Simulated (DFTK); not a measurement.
The system is NbC (Niobocarbide).

```
Nb C
1.0
     0.00000    2.23455    2.23455
     2.23455    0.00000    2.23455
     2.23455    2.23455    0.00000
Nb C
1 1
Direct
  0.00000 0.00000 0.00000
  0.50000 0.50000 0.50000
```

```yaml
Program: DFTK 0.8.2
Task: single point
Functional: PBE
Potentials_or_basis: dojo.nc.sr.pbe.v0_4_1.standard.upf (PBE)
Cutoff: 1116 eV
k_mesh: 10 × 10 × 10
Occupations: fermi-dirac, width 0.05 eV
Spin: no spin polarisation
```

On this cell: pressure 3.3 GPa; largest force zero by symmetry; band gap on the k mesh none (metal or under the smearing width).

The same run follows on a disturbed copy (atoms moved at random, drawn with an rms of 0.05 Å):

```
CELL_PARAMETERS angstrom
0.00000 2.23455 2.23455
2.23455 0.00000 2.23455
2.23455 2.23455 0.00000
ATOMIC_POSITIONS crystal
Nb 0.99574 0.00033 0.00776
C 0.50918 0.51646 0.48787
```

Q: What does the disturbed cell give?

A: The energy (extrapolated to zero smearing) moves by +13.1 meV/atom; pressure 4.0 GPa; largest force 0.774 eV/Å; band gap on the k mesh none (metal or under the smearing width).

Forces in eV/Å, atoms in the order of the input:
```
Nb  -0.092 -0.159  0.752
C    0.092  0.159 -0.752
```

Stress tensor (GPa, compression positive):
```
 3.36 -0.01  0.00
-0.01  3.42  0.00
 0.00  0.00  5.15
```

Run times: of two timed runs behind this (PBE single point; inputs of 2 atoms), the shorter needed 2.1 min of wall time and the longer 24 min, on one thread of Intel Xeon Platinum 8488C (Sapphire Rapids). Launch command: `julia --threads=1 run.jl`. The hosts were shared with other jobs, which can slow a run.
